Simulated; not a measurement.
**InRh under changes of volume**

One of the cells (16.323 Å³/atom); the others are scaled copies at fixed shape and fractional positions:

```
CELL_PARAMETERS angstrom
3.19600 0.00000 0.00000
0.00000 3.19600 0.00000
0.00000 0.00000 3.19600
ATOMIC_POSITIONS crystal
In 0.50000 0.50000 0.50000
Rh 0.00000 0.00000 0.00000
```

```yaml
Program: an electronic-structure code
Functional: PBEsol
Potentials_or_basis: built-in PAW
Cutoff: "420 eV (not typed: the program's choice for these potentials)"
k_mesh: 8 × 8 × 8
Occupations: fermi-dirac, width 0.05 eV
Spin: no spin polarisation
```

```tsv
volume (Å³/atom)	energy over the lowest point (meV/atom)	pressure (GPa)
15.343	27.88	11.1
15.670	10.15	6.5
15.996	?	?
16.323	0.00	-1.2
16.649	5.72	-4.3
16.976	17.52	-7.1
17.302	34.64	-9.6
```

What does the run at 15.996 Å³/atom give?

Energy over the lowest point 1.20 meV/atom; pressure 2.4 GPa.

Worked out: A Birch-Murnaghan fit of order 3 (a polynomial in V^(-2/3)) to the other rows has its minimum at 16.21 Å³/atom with B0 = V·E''(V) = 174 GPa and B' = 5.1. It gives 1.20 meV/atom at 15.996 Å³/atom, against the run's 1.20, and -dE/dV = 2.4 GPa, against 2.4.

Energies are extrapolated to zero smearing.

Caveats: the PAW data sets come from PBE, with cores solved anew for the run's functional, which leaves a small shift of forces and pressure.

Time and hardware: 7 timed runs behind this (PBEsol single point; inputs of 2 atoms) took 0.75 to 0.99 s of wall time each (median 0.78 s), on 2 threads of Intel Xeon Platinum 8375C (Ice Lake). Launch command: `dft run input.yaml --threads 2 --pin off --max-ram 5632MiB --backend cpu --events-out ev --progress --plain --runs-dir out`. The hosts were shared, and the program was a development build.
